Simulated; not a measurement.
The following input was run with an electronic-structure code.

```yaml
crystal:
  lattice:
    - [3.90928706, 0.0, 0.0]
    - [0.0, 3.90928706, 0.0]
    - [0.0, 0.0, 5.52211514]
  atoms:
    - { symbol: Zn, position: [0.5, 0.0, 0.76306363] }
    - { symbol: Zn, position: [0.0, 0.5, 0.23693637] }
    - { symbol: Se, position: [0.0, 0.0, 0.5] }
    - { symbol: S, position: [0.5, 0.5, 0.0] }
basis:
  ecutwfc: 420
kpoints:
  mp_grid: { grid: [8, 8, 6] }
hamiltonian:
  xc: pbe
scf:
  occupations: { method: gaussian, width: 0.02 }
output:
  forces: true
  stress: true
  eigenvalues: true
  populations: true
```

It can be run as
```bash
dft run input.yaml --threads 1 --pin off --backend cpu --events-out ev --progress --plain --runs-dir out  # memory cap (--max-ram) not shown
```

The calculation used DFT PBE, scalar-relativistic, plane waves, PAW.

Abridged output:

```
Pseudopotentials: kind: paw
Pseudopotential: Zn, paw, valence charge 12, recommended cutoff 420 eV (normal)
Pseudopotential: Se, paw, valence charge 16, recommended cutoff 420 eV (normal)
Pseudopotential: S, paw, valence charge 6, recommended cutoff 420 eV (normal)
Functional definition: PBE
Crystal: 4 atoms, lattice volume = 84.392 Å³
Basis set: ecut = 420 eV, 1675 PW (Γ), exchange–correlation on 54×54×80 points (8 copies of the dense FFT grid, shifted against one another)
Bands: 28, of which v1, the nominal top of the filled ones, is band 23 counted from 1 (22 counted from 0)
Symmetry: 8 space group operations
Space group: P-4m2 (ITA 115), of the structure as read, at distance tolerance 4.4e-5 Å
k-points: 60 of 384 (time reversal used)
Initial density: superposition of atomic densities (neutral atoms: chi_scale 0, normalization atom), corrected by the library's trained network
Initial wavefunctions: pseudopotential atomic-orbital guess
Functional: x = pbe(κ = 0.804, μ = 0.21951497), c = pbe(β = 0.06672455)
SCF iter   1: F=—  HF=-13012.211392 eV  |F-HF|=—  |Δ(HF+E_count)|=         —  Δρ=7.09e-4  dr2=5.75e-4  ethr=1.77e-3  ⟨swp⟩=6.2  Hψ=7958  notcnv=0
SCF iter   2: F=—  HF=-13012.211260 eV  |F-HF|=—  |Δ(HF+E_count)|=   1.33e-4  Δρ=4.97e-4  dr2=2.68e-4  ethr=1.25e-6  ⟨swp⟩=2.0  Hψ=3573  notcnv=0  defer=8
SCF iter   3: F=—  HF=-13012.211348 eV  |F-HF|=—  |Δ(HF+E_count)|=   8.82e-5  Δρ=3.79e-4  dr2=6.47e-5  ethr=5.83e-7  ⟨swp⟩=2.0  Hψ=3040  notcnv=0  defer=8
SCF iter   4: F=—  HF=-13012.211287 eV  |F-HF|=—  |Δ(HF+E_count)|=   6.05e-5  Δρ=1.15e-4  dr2=1.29e-5  ethr=1.41e-7  ⟨swp⟩=2.0  Hψ=2999  notcnv=0  defer=8
SCF iter   5: F=—  HF=-13012.211215 eV  |F-HF|=—  |Δ(HF+E_count)|=   7.21e-5  Δρ=6.24e-5  dr2=3.69e-6  ethr=2.81e-8  ⟨swp⟩=2.0  Hψ=3000  notcnv=0  defer=8
SCF iter   6: F=—  HF=-13012.211216 eV  |F-HF|=—  |Δ(HF+E_count)|=   7.22e-7  Δρ=2.25e-5  dr2=9.47e-7  ethr=8.02e-9  ⟨swp⟩=2.0  Hψ=3000  notcnv=0  defer=8
SCF iter   7: F=-13012.211217 eV  HF=-13012.211217 eV  |F-HF|=7.94e-8  |Δ(HF+E_count)|=   6.73e-7  Δρ=7.18e-6  dr2=8.05e-8  ethr=2.17e-10  ⟨swp⟩=6.8  Hψ=8593  notcnv=0
SCF 1 converged in 7 iterations: F = -13012.211217 eV  dr2 = 8.05e-8
SCF converged after 7 iterations
Free energy (F): -13012.211217 eV
Harris-Foulkes:  -13012.211217 eV  (|F-HF|=7.94e-8)
Internal energy: -13012.211217 eV  (E = F + TS)
E sigma→0 (E₀):  -13012.211217 eV
Fermi energy:    7.257134 eV
--- Per-component energies (eV) ---
  E_band       = -374.629272
  E_kinetic    = 488.714138
  E_local      = -6582.729802  (includes V_loc(G=0)·N_el)
  E_nonlocal   = 660.929048
  E_hartree    = 2964.288359
  E_xc         = -476.075331
  E_vxc        = -290.074917  (∫ρ·V_xc dr)
  E_paw        = -6167.652518  (= ΣΔE_a)
  E_vpaw       = -580.045245  (= ΣTr[D̂ρ^β])
  E_aug_tail   = -0.001259  (compensation charges beyond the density's cutoff)
  E_ewald      = -3899.683853
  E_smearing   =  0.000000  (= −TS)
--- Forces (eV/Å), atoms counted from 1 ---
  atom   1  Zn     0.00000000     0.00000000     0.01422590
  atom   2  Zn     0.00000000     0.00000000    -0.01422590
  atom   3  Se     0.00000000     0.00000000     0.00000000
  atom   4  S      0.00000000     0.00000000     0.00000000
--- Stress (GPa, compression-positive) ---
        2.220896       0.000000       0.000000
        0.000000       2.220896       0.000000
        0.000000       0.000000       2.266447
  P = ⅓ Tr σ = 2.2361 GPa (22.361 kbar)
--- Band table (eV; the first three rows and the last of 60) ---
  k-point 0: bands = ["-40.2435", "-40.2435", "-40.2425", "-40.2323", "-40.2275", "-6.8344", "-5.6746", "-0.0944", "-0.0687", "-0.0687", "-0.0251", "0.2399", "0.2399", "0.3715", "0.3721", "0.4368", "0.5794", "1.7237", "4.1265", "4.1265", "6.3857", "6.4496", "6.4496", "8.0645", "9.6125", "10.1264", "12.4952", "12.4952"]
  k-point 1: bands = ["-40.2435", "-40.2435", "-40.2425", "-40.2323", "-40.2275", "-6.7682", "-5.7669", "-0.0994", "-0.0541", "-0.0541", "-0.0339", "0.2150", "0.2150", "0.3633", "0.3758", "0.4330", "0.4828", "2.0434", "4.2400", "4.2400", "5.7192", "6.2583", "6.2583", "8.7778", "9.7511", "10.2525", "12.1551", "12.7950"]
  k-point 2: bands = ["-40.2435", "-40.2435", "-40.2425", "-40.2323", "-40.2275", "-6.5808", "-6.0057", "-0.1105", "-0.0550", "-0.0138", "-0.0138", "0.1545", "0.1545", "0.3372", "0.3855", "0.3858", "0.4234", "2.7627", "4.5424", "4.5424", "4.6751", "5.8145", "5.8145", "9.7870", "10.2235", "10.5290", "11.4359", "13.5831"]
  k-point 59: bands = ["-40.2436", "-40.2436", "-40.2422", "-40.2316", "-40.2277", "-5.7080", "-5.6274", "0.0496", "0.0496", "0.1578", "0.2141", "0.3334", "0.3334", "0.3392", "0.3392", "0.7174", "0.7276", "1.7263", "1.7263", "3.5611", "3.6512", "3.6512", "3.7655", "11.9406", "12.0342", "12.1738", "12.1738", "13.8178"]
--- Löwdin populations: 4 sites ---
  site symbol q [e]
     0     Zn     10.7406
     1     Zn     10.7406
     2     Se     17.0519
     3      S      7.0729
  spilling = 0.008566 (of n_electrons = 46.000000)
```

The run converged.

Time and hardware: a run of the PBE single point behind this (4 atoms in its input) took 20 s on one thread of Arm Neoverse V1. The host was shared with other jobs. The program was a development build.
